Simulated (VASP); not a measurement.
Input of a VASP 6.6.1 run:

The input INCAR:

```
SYSTEM = ZnHgTe2
PREC = Accurate
ENCUT = 520
EDIFF = 1E-6
ISMEAR = 0
SIGMA = 0.1
LREAL = .False.
LASPH = .True.
NELM = 100
ALGO = Normal
ISIF = 2
LWAVE = .False.
LCHARG = .False.
GGA = PE
NBANDS = 26
```

The input KPOINTS:

```
Automatic mesh
0
Gamma
  4 4 2
  0 0 0
```

File POSCAR:

```
ZnHgTe2
1.0
    4.4730647900      0.0000000000      0.0000000000
    0.0000000000      4.4730647900      0.0000000000
    0.0000000000      0.0000000000      6.3800597100
Zn Hg Te
1 1 2
Direct
    0.5000000000      0.5000000000      0.5000000000
    0.0000000000      0.0000000000      0.0000000000
    0.0000000000      0.5000000000      0.2722806900
    0.5000000000      0.0000000000      0.7277193100
```

Potentials or basis: VASP PAW PBE potentials, release 64 (Zn, Hg, Te).

Run with:

```bash
$ cat potpaw_PBE.64/Zn/POTCAR potpaw_PBE.64/Hg/POTCAR potpaw_PBE.64/Te/POTCAR > POTCAR
$ mpirun -np 1 vasp_std > vasp.out
```

Estimate the band gap on the k mesh.

0.05 eV, direct.

Predict the pressure.

1.6 GPa.

Stress tensor (GPa, compression positive):
```
1.66 0.00 0.00
0.00 1.66 0.00
0.00 0.00 1.38
```

Caveat: the k mesh is coarse (spacing up to 0.49 Å⁻¹), so the values aren't converged; spin-orbit coupling is left out, which moves the levels of the heavy elements.

The PBE single point behind this (4 atoms in its input) took 18 s on one MPI rank of Intel Xeon 6975P-C (Granite Rapids). The host was shared with other jobs.
